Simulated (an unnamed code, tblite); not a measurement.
# ZnCu2GeS4 with GFN1-xTB from a Python script

These are simulated results from tblite 0.8.0, not measurements. The cell began as a database structure and was relaxed with r2SCAN in plane waves (unnamed code). It may be hypothetical. All runs are without spin polarisation.

Space group I-42m (No. 121), tetragonal; a = 5.280 Å, c = 10.627 Å in the conventional setting, 18.52 Å³ an atom. Around Zn lie 4 S at 2.35 Å; around Cu lie 4 S at 2.28 Å; around Ge lie 4 S at 2.26 Å; around S lie 1 Ge at 2.26 Å and 2 Cu at 2.28 Å and 1 Zn at 2.35 Å.

tblite solves periodic systems at the zone centre alone, so the script builds a cluster of 2×2×1 conventional cells (64 atoms), which folds in a coarse mesh of k points.

Input script:

```python
import json
from ase import Atoms
from ase.build import make_supercell
from ase.units import Bohr, GPa, Hartree
from tblite.interface import Calculator

atoms = Atoms(['Zn', 'Cu', 'Cu', 'Ge', 'S', 'S', 'S', 'S'],
              cell=[[-2.64017051, 2.64017051, 5.31339936], [2.64017051, -2.64017051, 5.31339936], [2.64017051, 2.64017051, -5.31339936]],
              scaled_positions=[[0.0, 0.0, 0.0], [0.25, 0.75, 0.5], [0.75, 0.25, 0.5], [0.5, 0.5, 0.0], [0.869134708, 0.869134708, 0.484384929], [0.130865292, 0.615250221, 0.0], [0.384749779, 0.384749779, 0.515615071], [0.615250221, 0.130865292, 0.0]],
              pbc=True)
cluster = make_supercell(atoms, [[0, 2, 2], [2, 0, 2], [1, 1, 0]])
calc = Calculator('GFN1-xTB', cluster.numbers, cluster.positions / Bohr, lattice=cluster.cell[:] / Bohr, periodic=cluster.pbc)
calc.set('temperature', 0.02 / Hartree)
calc.set('max-iter', 150)
res = calc.singlepoint()
levels = res.get('orbital-energies') * Hartree
nv = round(res.get('orbital-occupations').sum() / 2)
cells = len(cluster) // len(atoms)
out = {'energy_per_cell': res.get('energy') * Hartree / cells, 'homo': levels[nv - 1], 'lumo': levels[nv],
       'stress': (-res.get('virial') * Hartree / cluster.get_volume() / GPa).tolist(), 'charges': res.get('charges')[:len(atoms)].tolist(), 'electrons': 2 * nv / cells}
json.dump(out, open('results.json', 'w'))
for key, value in out.items():
    print(key, value)
```

Command: `python run.py`.

What it printed:

```
------------------------------------------------------------
  cycle        total energy    energy error   density error
------------------------------------------------------------
      1     -204.7614680391  -2.0457442E+02   7.7599627E-01
      2     -224.7771256899  -2.0015658E+01   1.1043768E+00
      3     -204.9327114483   1.9844414E+01   4.5996556E-01
      4     -213.5381631157  -8.6054517E+00   1.5694206E-01
      5     -213.4500407278   8.8122388E-02   1.1070241E-01
      6     -214.0035356818  -5.5349495E-01   3.3533960E-02
      7     -214.0074778459  -3.9421641E-03   2.8297450E-02
      8     -214.0349568737  -2.7479028E-02   6.3597068E-03
      9     -214.0356184051  -6.6153137E-04   2.6326446E-03
     10     -214.0357443905  -1.2598548E-04   2.1535633E-03
     11     -214.0358927287  -1.4833821E-04   4.3445879E-04
     12     -214.0358995206  -6.7918525E-06   1.2089961E-04
     13     -214.0358999689  -4.4829551E-07   4.3353868E-05
     14     -214.0359000098  -4.0949800E-08   1.6727534E-05
------------------------------------------------------------

energy_per_cell -728.0266872801013
homo -10.231473814515171
lumo -9.830191127690625
stress [[5.711236109999459, 1.9078172695877034e-05, -1.4633719164870838e-06], [1.907817269615032e-05, 5.711236109999519, -1.4633720057620101e-06], [-1.4633719161434603e-06, -1.463372005726714e-06, 4.452660185110462]]
charges [0.4256039398486895, -0.09907515622066132, -0.09907515622064811, 0.38631281301301157, -0.1534678897352117, -0.15345172570227134, -0.15343794514668874, -0.1534517257023059]
electrons 52.0
```

The cycle table is in hartree for the whole cluster, and the lines after it are in eV (the energy for one cell). The printed stress is in GPa and positive in compression, and the pressure is its mean diagonal.

GFN1-xTB gives a gap of 0.40 eV. On the same cell, plane-wave PBE (unnamed code, 8×8×8 k points and the special points) gives a gap of 0.46 eV and r2SCAN a gap of 0.78 eV; on shared hosts these took about 65 and 120 core-seconds on the 8-atom cell. Semilocal gaps usually lie below measured ones. xTB was fitted to molecules, so gaps, charges and pressures of solids can be far off, and the gap also depends on the size of the cluster.

The same script was run on cells scaled at fixed shape and fractional coordinates:

| volume (Å³/atom) | energy (meV/atom) | pressure (GPa, positive in compression) | gap (eV) |
| --- | --- | --- | --- |
| 16.30 | 185.9 | 23.57 | 0.76 |
| 17.41 | 61.6 | 12.90 | 0.56 |
| 18.52 | 0.0 | 5.29 | 0.40 |
| 19.63 | -16.6 | -0.22 | 0.27 |
| 20.74 | -0.3 | -4.26 | 0.17 |

A Birch-Murnaghan fit puts the minimum at 19.58 Å³/atom, 5.7 % above the given cell, with a bulk modulus of 83.7 GPa at fixed shape.

xTB was fitted mostly to molecules, and a small cluster samples few k points, so gaps, pressures and kinks along a curve can be far from a solid's.

The runs are scalar-relativistic, without spin-orbit coupling.
